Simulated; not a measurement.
# Defect calculation, host Ga2AsP

Computed with an electronic-structure code, DFT PBE, scalar-relativistic, plane waves, PAW. Settings: 420 eV cutoff, 2×2×2 k-mesh, shifted by half a step, Gaussian smearing of 0.01 eV, no spin polarisation.

Host crystal, relaxed:

```yaml
crystal:
  lattice:
    - [1.98816, 1.14787, 6.49807]
    - [-1.98816, 1.14787, 6.49807]
    - [0.00000, -2.29573, 6.49807]
  atoms:
    - { symbol: Ga, position: [0.99746, 0.99746, 0.99746] }
    - { symbol: Ga, position: [0.50264, 0.50264, 0.50264] }
    - { symbol: P, position: [0.62505, 0.62505, 0.62505] }
    - { symbol: As, position: [0.12485, 0.12485, 0.12485] }
```

Supercell of 28 atoms, rows in host cell vectors: 0 2 -1; -1 0 2; 2 -1 0. Atoms relax at the host's cell from a start displaced at random by 0.05 Å near the defect, so other minima may exist. The cell is small, so energies carry finite-size errors of tenths of an eV. The host's Kohn–Sham gap is 0.73 eV. Atoms are taken from and returned to the elements' standard states.

The defect is a foreign atom on a P site at (0.625, 0.625, 0.625) of the host cell.

```tsv
charge	E_f at the valence band top (eV)	moment (μB)	largest move (Å)	atoms near the site
0	1.52	0.00	0.31	1 Ga at 2.07 Å, 3 Ga at 2.12 Å
```

Which element is it? Judge by the nearest distance in charge 0 and covalent radii.
A. Mo
B. Rh
C. Au
D. F
E. N

E. The nearest neighbour is Ga at 2.07 Å, and the summed covalent radii with Ga are 2.58 Å for Au, 1.79 Å for F, 2.76 Å for Mo, 1.93 Å for N, 2.64 Å for Rh, so N fits best. Bonds can miss such sums by a tenth of an ångström or more.

Cost: 2 runs of about 14 core-minutes in all, on Arm Neoverse V2 (shared hosts).